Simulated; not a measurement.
## TiP: constraining the magnetisation

The cell (8 atoms) is TiP in the coordinates of a database entry, unrelaxed (space group P6_3/mmc). Forces or pressure are large there, so the entry is far from the computed equilibrium and may be faulty or of a sample under other conditions, or the chosen U doesn't suit it. Source: COD entry 9008969, which need not be the ambient phase.

```yaml
crystal:
  lattice:
    - [3.51300, 0.00000, 0.00000]
    - [-1.75650, 3.04235, 0.00000]
    - [0.00000, 0.00000, 11.75000]
  atoms:
    - { symbol: Ti, position: [0.33333, 0.66667, 0.12500] }
    - { symbol: Ti, position: [0.66667, 0.33333, 0.62500] }
    - { symbol: Ti, position: [0.33333, 0.66667, 0.37500] }
    - { symbol: Ti, position: [0.66667, 0.33333, 0.87500] }
    - { symbol: P, position: [0.00000, 0.00000, 0.00000] }
    - { symbol: P, position: [0.00000, 0.00000, 0.50000] }
    - { symbol: P, position: [0.66667, 0.33333, 0.25000] }
    - { symbol: P, position: [0.33333, 0.66667, 0.75000] }
```

Site labels below count the atoms in this order, from 1.

Theory: DFT, PBE+U, PAW, plane waves, scalar-relativistic in a development build ahead of 0.2.0.

- Hubbard term (Dudarev form): U − J = 3 eV on Ti d, on Löwdin-orthonormalised all-electron atomic orbitals
- Plane-wave cutoff: 420 eV
- k-point mesh: 7×7×2 (Γ-centred)
- Occupations: Fermi–Dirac smearing, 0.05 eV
- Valence electrons: 68

Site moments are integrals over atomic spheres and don't add up to the total.

A static U favours moments and orbital order; the result depends on U and need not be the measured state.

For a metal this mesh leaves errors of several meV/atom.

The total moment of the cell is held fixed (separate Fermi levels for the two spins), shared at the start among the Ti atoms with one sign; no search for lower states follows. F is the free energy per cell, and F(lowest) that of the lowest run, the runs with a free moment included. Each row is one local solution, which need not be the lowest state at that M. The run at M = 0 starts without moments and gives the spin-unpolarised solution; a state with cancelling moments wasn't tried, and may lie lower. The program warns that the SCF threshold is loose for stress, so pressures can be off by 0.1 GPa or more.

The run at M = 1.20 μB took 9.5 s on 2 threads of Arm Neoverse V2 (shared host), peak memory 0.54 GiB.

```tsv
fixed M (μB/cell)	F − F(lowest) (meV/cell)	moments of Ti1 Ti2 Ti3 Ti4 (μB)	pressure (GPa)
0.00	0	0.00 0.00 0.00 0.00	2.9
0.30	0	0.06 0.06 0.06 0.06	2.9
0.60	4	0.13 0.13 0.13 0.13	2.9
0.90	13	0.19 0.19 0.19 0.19	3.1
1.20	28	0.25 0.25 0.25 0.25	3.3
1.50	53	0.31 0.31 0.31 0.31	3.6
1.80	84	0.37 0.37 0.37 0.37	3.9
2.10	113	0.43 0.43 0.43 0.43	4.2
2.40	139	0.49 0.49 0.49 0.49	4.7
```

The lowest fixed-moment run is the one at M = 0.00 μB (0 meV). With the constraint released: “parallel moments scaled by 0.1, free total moment [Ti1 0.10, Ti2 0.10, Ti3 0.10, Ti4 0.10 μB]” ends at 0.00 μB, 0 meV; “parallel moments, free total moment [Ti1 1.00, Ti2 1.00, Ti3 1.00, Ti4 1.00 μB]” ends at 0.00 μB, 0 meV.
